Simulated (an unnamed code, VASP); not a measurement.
# Cross-check of SrO between VASP and the unnamed code

Wanted: the spread between two codes on one cell, functional and k mesh. The cell is taken from a series of runs on this material, whose earlier steps may have relaxed, scaled, displaced or heated it; both programs get it as it stands.

Method: plane waves, with VASP 6.6.1 beside it; BLYP with D3(BJ), in the unnamed code.

## (1) Starting point

The structure is cubic, space group Fm-3m (No. 225). The conventional cell has a = 5.161 Å, b = 5.161 Å, c = 5.161 Å, α = 90.00°, β = 90.00°, γ = 90.00°. Nearest to Sr lie 6 O at 2.58 Å. Nearest to O lie 6 Sr at 2.58 Å. Farther neighbours and most contacts between anions are not listed.

## (2) the unnamed code: relaxation of cell and atoms, BLYP with D3(BJ)

The unnamed code runs on its default PAW (the set named soft_2) files.

The relaxed volume is the usual yardstick between codes: in a stiff, nearly cubic crystal its relative difference is about their pressure difference at one cell divided by the bulk modulus.

Contents of input.yaml:

```yaml
crystal:
  lattice:
    - [0.0, 2.58066, 2.58066]
    - [2.58066, 0.0, 2.58066]
    - [2.58066, 2.58066, 0.0]
  atoms:
    - { symbol: Sr, position: [0.0, 0.0, 0.0] }
    - { symbol: O, position: [0.5, 0.5, 0.5] }
kpoints:
  mp_grid: { grid: [6, 6, 6] }
hamiltonian:
  xc: blyp
  dispersion: d3bj
scf:
  occupations: { method: gaussian, width: 0.02 }
output:
  forces: true
  stress: true
  eigenvalues: true
relax:
  adjacent_minimum: "off"
  f_tol: 0.005
  max_steps: 60
  cell: { stress_tol: 0.03 }
```

On the command line:

```
$ dft run input.yaml --threads 4 --pin off --max-ram 8192MiB --backend cpu --events-out ev --progress --plain --runs-dir out
```

Numbers of over 12 decimals in the logs are rounded to 6 here.

Output:

```text
Engine: dft, x86_64-unknown-linux-gnu
Pseudopotentials: kind: paw
Pseudopotential: Sr, paw, valence charge 10, recommended cutoff 420 eV (normal), Sr.paw
Pseudopotential: O, paw, valence charge 6, recommended cutoff 420 eV (normal), O.paw
Functional definition: BLYP
  parameter beta = 0.0042
  parameter a = 0.04918
  parameter b = 0.132
  parameter c = 0.2533
  parameter d = 0.349
  exchange = b88_x(beta = beta)
  correlation = lyp_c(a = a, b = b, c = c, d = d)
Crystal: 2 atoms, lattice volume = 34.373 Å³
Basis set: ecut = 420 eV, 645 PW (Γ), exchange–correlation on 50×50×50 points (8 copies of the dense FFT grid, shifted against one another)
Bands: 12, of which v1, the nominal top of the filled ones, is band 8 counted from 1 (7 counted from 0)
Symmetry: 48 space group operations
Space group: Fm-3m (ITA 225), of the structure as read, at distance tolerance 3.3e-5 Å
k-points: 16 of 216
Non-local potential: Sr, projectors of the file, l = 0: 3, l = 1: 2, l = 2: 2
Non-local potential: O, projectors of the file, l = 0: 2, l = 1: 2, l = 2: 1
PAW form: soft (Blöchl's): semilocal exchange-correlation on the pseudo side does not see the compensation charge
PAW frozen core: Sr, regenerated for the run's functional, and the local potential with it (the file was generated under x = pbe(κ = 0.804, μ = 0.219515), c = pbe(β = 0.066725))
PAW frozen core: O, regenerated for the run's functional, and the local potential with it (the file was generated under x = pbe(κ = 0.804, μ = 0.219515), c = pbe(β = 0.066725))
PAW one-centre angular grid: Sr, 110 points (default); XC on 64 Gauss nodes
PAW one-centre angular grid: O, 110 points (default); XC on 64 Gauss nodes
Initial density: superposition of atomic densities (neutral atoms: chi_scale 0, normalization atom), corrected by the library's trained network
Initial wavefunctions: pseudopotential atomic-orbital guess
Functional: x = b88, c = lyp
SCF iter   1: F=—  HF=-4130.426985 eV  |F-HF|=—  |Δ(HF+E_count)|=         —  Δρ=1.70e-2  dr2=8.14e-2  ethr=1.77e-3  ⟨swp⟩=8.6  Hψ=1509  notcnv=0
preconditioner: auto → none  [insulator: Δε(μ)=3.703 eV  Ē_g=16.322 eV  σ=0.020 eV  W_gap=1.00  n_scr=8 (ndim 8)  ℏωp=23.7 eV  f_vac=0.000  D(μ)=0.00/eV (n_scr^D=0)  ε∞_Penn≈3.1]
SCF iter   2: F=—  HF=-4130.410027 eV  |F-HF|=—  |Δ(HF+E_count)|=   1.70e-2  Δρ=1.49e-3  dr2=5.80e-4  ethr=5.09e-4  ⟨swp⟩=2.4  Hψ=410  notcnv=0
SCF iter   3: F=—  HF=-4130.410109 eV  |F-HF|=—  |Δ(HF+E_count)|=   8.25e-5  Δρ=4.88e-4  dr2=5.59e-5  ethr=3.62e-6  ⟨swp⟩=2.6  Hψ=349  notcnv=0
SCF iter   4: F=—  HF=-4130.410180 eV  |F-HF|=—  |Δ(HF+E_count)|=   7.11e-5  Δρ=9.95e-5  dr2=2.06e-6  ethr=3.49e-7  ⟨swp⟩=2.7  Hψ=305  notcnv=0
iter 5 did not close the SCF: its close was put off for the readings that it lacked (scf_convergence_deferred on its scf_iter line)
SCF iter   5: F=-4130.410183 eV  HF=-4130.410183 eV  |F-HF|=1.57e-8  |Δ(HF+E_count)|=   2.76e-6  Δρ=6.59e-6  dr2=6.66e-9  ethr=1.29e-8  ⟨swp⟩=2.4  Hψ=307  notcnv=0
SCF iter   6: F=-4130.410183 eV  HF=-4130.410183 eV  |F-HF|=2.19e-10  |Δ(HF+E_count)|=   1.93e-8  Δρ=1.25e-6  dr2=3.98e-10  ethr=4.16e-11  ⟨swp⟩=2.7  Hψ=753  notcnv=0
SCF 1 converged in 6 iterations: F = -4130.410183 eV  dr2 = 3.98e-10
  greatest PAW one-centre occupation: 0.987 electrons in one spin orbital (limit 2), on the Sr atom at site 0 (counted from 0), in its partial waves of l = 0
relax step   1: F+E_penalty+E_count = -4130.41018291 eV  Δ(F+E_penalty+E_count) = +0.000e0 eV  max|allowed force component| = 1.834e-29 eV/Å  Δτ_max = 0.0000 Å  P = -1.052 GPa  Ω = 34.373 Å³  (6 SCF iters, dr2 threshold 1.00e-7 eV, accepted)
[...]
relax step   4: F+E_penalty+E_count = -4130.41129937 eV  Δ(F+E_penalty+E_count) = +1.178e-3 eV  max|allowed force component| = 6.456e-29 eV/Å  Δτ_max = 0.0000 Å  P = -0.068 GPa  Ω = 33.998 Å³  stress off target by 6.83e-2 GPa  SCF on the basis re-selected at this cell (its energy is not comparable with the rows above)  (6 SCF iters)
[...]
relax step   5: F+E_penalty+E_count = -4130.41137357 eV  Δ(F+E_penalty+E_count) = -7.419e-5 eV  max|allowed force component| = 8.152e-30 eV/Å  Δτ_max = 0.0000 Å  P = -0.000 GPa  Ω = 33.974 Å³  energy of the carried Pulay correction = +6.895e-5 eV  (6 SCF iters, dr2 threshold 1.17e-8 eV, accepted)
[...]
relax step   6: F+E_penalty+E_count = -4130.41137357 eV  Δ(F+E_penalty+E_count) = -9.095e-13 eV  max|allowed force component| = 7.823e-30 eV/Å  Δτ_max = 0.0000 Å  P = -0.001 GPa  Ω = 33.974 Å³  stress off target by 1.42e-3 GPa  SCF on the basis re-selected at this cell (its energy is not comparable with the rows above)  (13 SCF iters)
basis re-selected at this cell: Δ(F+E_penalty+E_count) = -9.095e-13 eV, ΔP = -0.001 GPa vs the last step (what re-selecting the basis moved, of the pressure what is left beyond the Pulay correction that the steps carried, after the strain that the cell walked since its last selection, with what the two solves' SCF thresholds leave and, on support functions, any second-order correction that the steps lacked; it is no  [...]
SCF converged after 13 iterations
Free energy (F): -4130.411374 eV
Harris-Foulkes:  -4130.411374 eV  (|F-HF|=1.82e-12)
Internal energy: -4130.411374 eV  (E = F + TS)
E sigma→0 (E₀):  -4130.411374 eV
Fermi energy:    10.011240 eV
--- Per-component energies (eV) ---
  E_band       = -52.621474
  E_kinetic    = 424.225049
  E_local      = -868.349068  (includes V_loc(G=0)·N_el)
  E_nonlocal   = 252.414802
  E_hartree    = 235.913396
  E_xc         = -247.249518
  E_vxc        = -255.329507  (∫ρ·V_xc dr)
  E_paw        = -2869.932162  (= ΣΔE_a)
  E_vpaw       = -77.412022  (= ΣTr[D̂ρ^β])
  E_aug_tail   = 0.002480  (compensation charges beyond the density's cutoff)
  E_ewald      = -1056.340205
  E_disp       = -1.173765  (pairwise vdW)
  E_core_change = 0.077617  (= ΣΔE_core)
  E_smearing   = -0.000000  (= −TS)
  E_closure    = -0.000000  (closes the sum)
  Σ components = -4130.411374   (vs F -4130.411374, Δ=0.00e0)
--- Forces (eV/Å), atoms counted from 1 ---
  atom   1  Sr    -0.00000000     0.00000000     0.00000000
  atom   2  O      0.00000000    -0.00000000    -0.00000000
  max |Σ_I F_I| component: 1.38e-29 eV/Å
--- Stress (GPa, compression-positive) ---
       -0.001421      -0.000000      -0.000000
       -0.000000      -0.001421      -0.000000
       -0.000000      -0.000000      -0.001421
  P = ⅓ Tr σ = -0.0014 GPa (-0.014 kbar)
--- Band table (eV; the first three rows and the last of 16) ---
  k-point 0: bands = [... 4 lower, -5.7308, 8.2854, 8.2854, 8.2854, 12.5162, 14.5658, 14.5658, 14.5658]
  k-point 1: bands = [... 4 lower, -5.2222, 7.5986, 7.9688, 7.9688, 13.6437, 14.4028, 15.0881, 15.0881]
  k-point 2: bands = [... 4 lower, -4.6874, 6.6043, 7.4246, 7.4246, 14.6055, 15.8018, 16.3575, 16.3575]
  k-point 15: bands = [... 4 lower, -5.2956, 7.4283, 7.8748, 7.9843, 13.0877, 15.9989, 16.8206, 19.3133]
--- Relaxed structure (4 steps of the walk, 3 accepted, 2 SCFs on fresh bases) ---
  F+E_penalty+E_count = -4130.41137357 eV   max|allowed force component| = 7.823e-30 eV/Å   (the final SCF, on the basis selected at the relaxed cell)
  cell:  # Å, volume = 33.9736 Å³
    - [0, 2.570617, 2.570617]
    - [2.570617, 0, 2.570617]
    - [2.570617, 2.570617, 0]
  atoms:
    - { symbol: Sr, position: [0, 0, 0] }
    - { symbol: O, position: [0.5, 0.5, 0.5] }
```

Run time: 12 s. Hardware: 4 threads of Intel Xeon at 2.50GHz (Skylake/Cascade Lake), shared host; peak memory 0.32 GiB.

## (3) VASP: relaxation of cell and atoms, BLYP with D3(BJ)

The same cell, functional (in two slightly different forms), mesh and smearing now go to VASP, with its own data sets.

Lines of VASP's logs that name or quote its potential files are left out.

Contents of INCAR:

```
AGGAC = 1.0
AGGAX = 1.0
ALDAC = 0.0
ALDAX = 1.0
ALGO = Normal
EDIFF = 1E-6
EDIFFG = -0.005
ENCUT = 600
GGA = B5
IBRION = 2
ISIF = 3
ISMEAR = 0
IVDW = 12
LASPH = True
LCHARG = False
LREAL = False
LWAVE = False
NELM = 80
NSW = 80
PREC = Accurate
SIGMA = 0.02
VDW_A1 = 0.4298
VDW_A2 = 4.2359
VDW_S6 = 1.0
VDW_S8 = 2.6996
```

Contents of POSCAR:

```
SrO
1.0
    0.0000000000      2.5806600000      2.5806600000
    2.5806600000      0.0000000000      2.5806600000
    2.5806600000      2.5806600000      0.0000000000
Sr O
1 1
Direct
    0.0000000000      0.0000000000      0.0000000000
    0.5000000000      0.5000000000      0.5000000000
```

Contents of KPOINTS:

```
k-points
0
Gamma
  6 6 6
```

The projector-augmented-wave data sets are Sr_sv and O (PBE family, release 64).

On the command line:

```
$ mpirun -np 1 vasp_std > vasp.out
```

Output:

```text
[banner, memory and clock lines left out]
POSCAR found type information on POSCAR SrO
 POSCAR found :  2 types and       2 ions
|                                                                             |
|                                                                             |
|     You enforced a specific xc type in the INCAR file but a different       |
|     [... a line on the potential file left out ...]
|     I HOPE YOU KNOW WHAT YOU ARE DOING!                                     |
|                                                                             |

 LDA part: xc-table for (Slater(with rela. corr.)+VWN5), standard interpolation
 POSCAR, INCAR and KPOINTS ok, starting setup
 FFT: planning ... GRIDC
 FFT: planning ... GRID_SOFT
 FFT: planning ... GRID
 WAVECAR not read
 entering main loop
N       E                     dE             d eps       ncg     rms          rms(c)
DAV:   1     0.859475300359E+02    0.85948E+02   -0.92850E+03   384   0.144E+03
DAV:   2    -0.963317061641E+01   -0.95581E+02   -0.85469E+02   508   0.268E+02
DAV:   3    -0.139868013105E+02   -0.43536E+01   -0.42981E+01   500   0.560E+01
DAV:   4    -0.141076042817E+02   -0.12080E+00   -0.12075E+00   544   0.827E+00
DAV:   5    -0.141095229583E+02   -0.19187E-02   -0.19187E-02   488   0.827E-01    0.158E+01
DAV:   6    -0.116144370655E+02    0.24951E+01   -0.12667E+01   440   0.263E+01    0.195E+01
DAV:   7    -0.114921005075E+02    0.12234E+00   -0.69316E-01   480   0.723E+00    0.115E+01
DAV:   8    -0.114719034231E+02    0.20197E-01   -0.17248E-01   396   0.432E+00    0.563E-01
DAV:   9    -0.114715614709E+02    0.34195E-03   -0.12366E-02   532   0.970E-01    0.209E-01
DAV:  10    -0.114720370147E+02   -0.47554E-03   -0.12247E-03   408   0.367E-01    0.895E-02
DAV:  11    -0.114720759182E+02   -0.38903E-04   -0.21328E-04   424   0.131E-01    0.315E-02
DAV:  12    -0.114720794932E+02   -0.35750E-05   -0.31948E-05   412   0.583E-02    0.732E-03
DAV:  13    -0.114720793602E+02    0.13300E-06   -0.37444E-06   440   0.212E-02
   1 F= -.12631620E+02 E0= -.12631620E+02  d E =-.126316E+02
       N       E                     dE             d eps       ncg     rms          rms(c)
DAV:   1    -0.114700763051E+02    0.20032E-02   -0.16087E-01   456   0.385E+00    0.854E-01
DAV:   2    -0.114639639401E+02    0.61124E-02   -0.28063E-02   420   0.142E+00    0.228E-01
DAV:   3    -0.114627020955E+02    0.12618E-02   -0.30220E-03   496   0.591E-01    0.205E-01
DAV:   4    -0.114624962933E+02    0.20580E-03   -0.18200E-03   588   0.316E-01    0.152E-01
DAV:   5    -0.114625678364E+02   -0.71543E-04   -0.63389E-05   460   0.856E-02    0.388E-02
DAV:   6    -0.114625871549E+02   -0.19318E-04   -0.10102E-04   600   0.669E-02    0.184E-02
DAV:   7    -0.114625885255E+02   -0.13707E-05   -0.16524E-06   444   0.124E-02    0.568E-03
DAV:   8    -0.114625883743E+02    0.15120E-06   -0.28625E-07   216   0.571E-03
   2 F= -.12631908E+02 E0= -.12631908E+02  d E =-.287834E-03
       N       E                     dE             d eps       ncg     rms          rms(c)
DAV:   1    -0.114658667018E+02   -0.32782E-02   -0.11909E-02   456   0.105E+00    0.227E-01
DAV:   2    -0.114654204665E+02    0.44624E-03   -0.20962E-03   420   0.387E-01    0.619E-02
DAV:   3    -0.114653265427E+02    0.93924E-04   -0.22445E-04   496   0.162E-01    0.595E-02
DAV:   4    -0.114653114622E+02    0.15080E-04   -0.13104E-04   588   0.848E-02    0.436E-02
DAV:   5    -0.114653160392E+02   -0.45770E-05   -0.46022E-06   460   0.224E-02    0.127E-02
DAV:   6    -0.114653171223E+02   -0.10831E-05   -0.84241E-06   580   0.186E-02    0.424E-03
DAV:   7    -0.114653171080E+02    0.14369E-07   -0.84609E-08   224   0.318E-03
   3 F= -.12631959E+02 E0= -.12631959E+02  d E =-.338987E-03
[... lines that VASP prints between these steps are left out, but for these:]
 reached required accuracy - stopping structural energy minimisation
```

Hardware: 1 MPI rank of an x86-64 processor (model not recorded), shared host.

Parts of OUTCAR (step 3):

```text
 ion  position               nearest neighbor table
   1  0.000  0.000  0.000-   2 2.58   2 2.58   2 2.58   2 2.58   2 2.58   2 2.58
   2  0.500  0.500  0.500-   1 2.58   1 2.58   1 2.58   1 2.58   1 2.58   1 2.58

----------------------------------------------------------------------------------------

  volume of cell :      34.3734

  direct lattice vectors                    reciprocal lattice vectors
     0.000000000  2.580660000  2.580660000    -0.193748886  0.193748886  0.193748886
     2.580660000  0.000000000  2.580660000     0.193748886 -0.193748886  0.193748886
     2.580660000  2.580660000  0.000000000     0.193748886  0.193748886 -0.193748886

 Following reciprocal coordinates:
            Coordinates               Weight
  0.000000  0.000000  0.000000      1.000000
  0.166667  0.000000  0.000000      8.000000
  0.333333  0.000000  0.000000      8.000000
  0.500000  0.000000  0.000000      4.000000
  0.166667  0.166667  0.000000      6.000000
  0.333333  0.166667  0.000000     24.000000
  0.500000  0.166667  0.000000     24.000000
 -0.333333  0.166667  0.000000     24.000000
 -0.166667  0.166667  0.000000     12.000000
  0.333333  0.333333  0.000000      6.000000
  0.500000  0.333333  0.000000     24.000000
 -0.333333  0.333333  0.000000     12.000000
  0.500000  0.500000  0.000000      3.000000
  0.500000  0.333333  0.166667     24.000000
 -0.333333  0.333333  0.166667     24.000000
[...]
1     -30.4457      2.00000
      2     -12.9931      2.00000
      3     -12.1281      2.00000
      4     -12.1281      2.00000
      5     -12.1281      2.00000
      6       1.9908      2.00000
      7       1.9908      2.00000
      8       1.9908      2.00000
      9       6.1781      0.00000
     10       8.1943      0.00000
     11       8.1943      0.00000
     12       8.1943      0.00000

 k-point     2 :       0.1667    0.0000    0.0000
  band No.  band energies     occupation
      1     -30.4128      2.00000
      2     -13.6057      2.00000
      3     -12.1483      2.00000
      4     -12.1483      2.00000
      5     -11.5949      2.00000
      6       1.3005      2.00000
      7       1.6678      2.00000
      8       1.6678      2.00000
      9       7.3009      0.00000
     10       8.0505      0.00000
     11       8.7185      0.00000
     12       8.7185      0.00000

 k-point     3 :       0.3333    0.0000    0.0000
  band No.  band energies     occupation
      1     -30.3460      2.00000
      2     -14.3076      2.00000
      3     -12.1880      2.00000
      4     -12.1880      2.00000
      5     -11.0521      2.00000
      6       0.2999      2.00000
      7       1.1146      2.00000
      8       1.1146      2.00000
      9       8.2564      0.00000
     10       9.4678      0.00000
     11       9.9819      0.00000
     12       9.9819      0.00000

 k-point     4 :       0.5000    0.0000    0.0000
  band No.  band energies     occupation
      1     -30.3120      2.00000
      2     -14.5814      2.00000
      3     -12.2075      2.00000
      4     -12.2075      2.00000
      5     -10.8579      2.00000
      6      -0.1125      2.00000
      7       0.8712      2.00000
      8       0.8712      2.00000
      9       8.6060      0.00000
     10      10.7167      0.00000
     11      10.7684      0.00000
     12      10.7684      0.00000

------------------------ aborting loop because EDIFF is reached ----------------------------------------

 Edisp (eV)   -1.16664

 E8    (eV) :    -0.9002

  FORCE on cell =-STRESS in cart. coord.  units (eV):
  Direction    XX          YY          ZZ          XY          YZ          ZX
  --------------------------------------------------------------------------------------
  augment    10.49844    10.49844    10.49844    -0.00002    -0.00002    -0.00002
  -------------------------------------------------------------------------------------
  Total      -0.00064    -0.00064    -0.00064     0.00000     0.00000     0.00000
  in kB      -0.03004    -0.03004    -0.03004     0.00000     0.00000     0.00000
  external pressure =       -0.03 kB  Pullay stress =        0.00 kB

 VOLUME and BASIS-vectors are now :
 -----------------------------------------------------------------------------
  energy-cutoff  :      600.00
  volume of cell :       34.17
      direct lattice vectors                 reciprocal lattice vectors
     0.000000000  2.575560373  2.575560373    -0.194132510  0.194132510  0.194132510
     2.575560373 -0.000000000  2.575560373     0.194132510 -0.194132510  0.194132510
     2.575560373  2.575560373  0.000000000     0.194132510  0.194132510 -0.194132510

 POSITION                                       TOTAL-FORCE (eV/Angst)
 -----------------------------------------------------------------------------------
      0.00000      0.00000      0.00000         0.000000     -0.000000      0.000000
      2.57556      2.57556      2.57556        -0.000000      0.000000     -0.000000
 -----------------------------------------------------------------------------------
    total drift:                                0.000000      0.000000      0.000000

  FREE ENERGIE OF THE ION-ELECTRON SYSTEM (eV)
  ---------------------------------------------------
  free  energy   TOTEN  =       -12.6319591776 eV

  energy  without entropy=      -12.6319591776  energy(sigma->0) =      -12.63195918

 reached required accuracy - stopping structural energy minimisation

[... 12 further parts left out ...]
```

CONTCAR:

```
SrO
   1.00000000000000
     0.0000000000000000    2.5755603734785533    2.5755603734785533
     2.5755603734785533   -0.0000000000000000    2.5755603734785533
     2.5755603734785533    2.5755603734785533    0.0000000000000000
  Sr              O
     1     1
Direct
     0.0000000000000000    0.0000000000000000    0.0000000000000000
     0.5000000000000000    0.5000000000000000    0.5000000000000000
```

## (4) Differences

Known differences besides the potentials themselves: the cutoff is 420 eV in the unnamed code and 600 eV in VASP; the unnamed code makes its cores anew for this functional, VASP keeps those of its PBE data sets; VASP's log shows a relativistic correction to its local exchange, the unnamed code's none; the unnamed code adds a Pulay correction to the stress that steers its cell, VASP none. Total energies have different zeros and are not compared.

The two programs side by side:

```tsv
quantity	unnamed code	VASP	difference
volume (Å³)	33.97	34.17	-0.57 %
edge a after relaxation, in the typed setting (Å)	3.635	3.642	-0.19 %
```

## (5) What came out

| Property | Result |
| --- | --- |
| difference in volume (relaxation of cell and atoms, BLYP with D3(BJ)) | -0.57 % |

What this shows: The difference in volume is -0.57 % (relaxation of cell and atoms, BLYP with D3(BJ)), within the 1.2 % picked in this series as the mark of a large difference, as far as the stopping tolerances let one tell. Such differences can come from data sets, numerical settings and the points named under the comparisons, not from the functional's error against experiment.

[Lines on the potential files, build, host, timing and source positions are cut from VASP's logs without a mark.]

[Logs are printed without paths, hosts, clocks, repeated set-up lines and the standing remarks that a program may print on its own settings, such as how far it seeks lower states.]

[Hosts, paths, dates, database ids (printed as entryN), source tags and the programs' standing remarks are cut or masked in the printed files.]

[VASP runs that did not converge can be left out without a line of their own.]
